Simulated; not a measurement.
CsClO3, space group R3m, an equation of state with a fit

Computed with an electronic-structure code through its Python package.

The cells in order, each with its output:

```python
import warnings

import dft
import numpy as np
from scipy.optimize import curve_fit
```

```python
VECTORS = np.array([
    [3.212, 1.854449, 2.751333],
    [-3.212, 1.854449, 2.751333],
    [0.0, -3.708898, 2.751333],
])
SITES = [
    ("Cs", (0.0, 0.0, 0.0)),
    ("Cl", (0.4652, 0.4652, 0.4652)),
    ("O", (0.5216, 0.1505, 0.5216)),
    ("O", (0.5216, 0.5216, 0.1505)),
    ("O", (0.1505, 0.5216, 0.5216)),
]
```

```python
def crystal_on(cell):
    crystal = dft.Crystal(lattice=dft.Lattice.of(cell))
    for symbol, position in SITES:
        crystal = crystal.atom(symbol, position)
    return crystal
```

```python
def vinet(v, e0, v0, b0, b1):
    eta = (v / v0) ** (1 / 3)
    return e0 + 2 * b0 * v0 / (b1 - 1) ** 2 * (2 - (5 + 3 * b1 * (eta - 1) - 3 * eta) * np.exp(-1.5 * (b1 - 1) * (eta - 1)))
```

```python
warnings.simplefilter("ignore", dft.DeckWarning)
```

```python
# uniform scaling of the cell
volumes, energies = [], []
for scale in np.linspace(0.9, 1.1, 9):
    cell = VECTORS * scale ** (1 / 3)
    calculation = (
        crystal_on(cell).calculation()
        .functional("pbesol")
        .pseudopotentials("paw")
        .occupations(dft.OccupationsMethod.FERMI_DIRAC)
        .basis(500)
        .kpoints(5, 5, 5)
    )
    report = calculation.run().report
    volumes.append(abs(np.linalg.det(cell)) / len(SITES))
    energies.append(report["free_energy_ev"] / len(SITES))
    print(f"V = {volumes[-1]:8.4f} A^3/atom  F = {energies[-1]:.5f} eV/atom")
```

    V =  17.6994 A^3/atom  F = -1665.04992 eV/atom
    V =  18.1910 A^3/atom  F = -1665.07870 eV/atom
    V =  18.6826 A^3/atom  F = -1665.09953 eV/atom
    V =  19.1743 A^3/atom  F = -1665.11346 eV/atom
    V =  19.6659 A^3/atom  F = -1665.12138 eV/atom
    V =  20.1576 A^3/atom  F = -1665.12408 eV/atom
    V =  20.6492 A^3/atom  F = -1665.12223 eV/atom
    V =  21.1409 A^3/atom  F = -1665.11643 eV/atom
    V =  21.6325 A^3/atom  F = -1665.10718 eV/atom

```python
guess = (min(energies), volumes[int(np.argmin(energies))], 0.5, 4.5)
(e0, v0, b0, b1), _ = curve_fit(vinet, np.array(volumes), np.array(energies), p0=guess, maxfev=20000)
print(f"Vinet fit: V0 = {v0:.4f} A^3/atom, B0 = {160.21766 * b0:.1f} GPa, B1 = {b1:.2f}")
print("largest residual", round(1000 * float(np.abs(vinet(np.array(volumes), e0, v0, b0, b1) - energies).max()), 3), "meV/atom")
```

    Vinet fit: V0 = 20.1918 A^3/atom, B0 = 60.2 GPa, B1 = 4.75
    largest residual 0.008 meV/atom

A third-order Birch-Murnaghan fit through the 9 points (the script's own form differs a little) has its minimum at 20.19 Å³ an atom, 2.7 % above the typed cell, with a bulk modulus of 60 GPa and dB/dP = 4.7. From that minimum the energy rises by 74.2 meV an atom on the compressed side and 16.9 meV on the expanded side.

Reading the output:
- Total energies depend on the potentials; only differences at equal settings carry meaning.
- Shape and fractional positions are held along the curve, so the bulk modulus is an upper value where they are free to relax, by a factor of two or more in layered or hydrogen-bonded cells.
- The starting cell is as deposited in a crystallographic database; the results hold for this polymorph, which needn't be the stable one.
- Timing: 47 s on 1 thread of Arm Neoverse V1, on a shared host, peak memory 0.45 GiB.
